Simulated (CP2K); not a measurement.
Runs of CP2K 2026.2 on C. It takes space group Fd-3m (No. 227, cubic). The conventional cell has a = 3.567 Å, b = 3.567 Å, c = 3.567 Å, α = 90.00°, β = 90.00°, γ = 90.00°. Around C (site symmetry -43m) lie 4 C at 1.54 Å. This isn't the form of C at room conditions, which is graphite.

```tsv
task	level	potentials or basis	cell	EXTRAPOLATION	basis sets	potentials	optimiser	most steps	gap on the mesh (eV)	pressure (GPa)	relaxed volume (Å³/atom)
relaxation of cell and atoms	LDA	GTH_POTENTIALS C GTH-PADE-q4; TZVP-MOLOPT-PBE-GTH basis	relaxed	USE_PREV_P	C TZVP-MOLOPT-PBE-GTH-q4	C GTH-PADE-q4 of GTH_POTENTIALS	BFGS	40	(a)	0.0	5.53
relaxation of cell and atoms	PBEsol	POTENTIAL_UZH C GTH-PBE-q4; TZVP-MOLOPT-PBE-GTH basis	relaxed	USE_PREV_P	C TZVP-MOLOPT-PBE-GTH-q4	C GTH-PBE-q4 of POTENTIAL_UZH	BFGS	40	(b)	0.0	5.68
band structure	r2SCAN	POTENTIAL_UZH C GTH-SCAN-q4; TZVP-MOLOPT-SCAN-GTH basis	as given	-	C TZVP-MOLOPT-SCAN-GTH-q4	C GTH-SCAN-q4 of POTENTIAL_UZH	-	-	4.41	-2.9	-
band structure	RPBE	POTENTIAL_UZH C GTH-PBE-q4; TZVP-MOLOPT-PBE-GTH basis	as given	-	C TZVP-MOLOPT-PBE-GTH-q4	C GTH-PBE-q4 of POTENTIAL_UZH	-	-	4.59	5.3	-
band structure	PBEsol	POTENTIAL_UZH C GTH-PBE-q4; TZVP-MOLOPT-PBE-GTH basis	as given	-	C TZVP-MOLOPT-PBE-GTH-q4	C GTH-PBE-q4 of POTENTIAL_UZH	-	-	4.40	0.5	-
```

Alike in all rows: no spin polarisation; k mesh 13 × 13 × 13; smearing fermi-dirac 0.05 eV.

**Question.** Fill in the values left out.

**Answer.** (a) 4.57; (b) 4.39.

Caveats: the basis of atomic orbitals isn't converged, which shifts pressures, moduli and gaps; the potentials were made for another functional, which shifts forces and pressure (some runs); an odd mesh through Γ misses points on the zone boundary, where band edges often lie (some runs); the run breaks the cell's symmetry a little (some runs).

Runs at the PBE level aren't shown here.

Wall time of the runs with 2 atoms in the input: PBEsol band structure, 69 s; RPBE band structure, 71 s; r2SCAN band structure, 1.7 min; LDA cell relaxation, 5.7 min; PBEsol cell relaxation, 6.6 min. They ran on one thread of Arm Neoverse V1 or Arm Neoverse V2. Launch command of the longest: `OMP_NUM_THREADS=1 cp2k.psmp -i c_vcrelax.inp -o c_vcrelax.out`. The times give a sense of scale, and aren't a controlled comparison. The hosts were shared with other jobs.
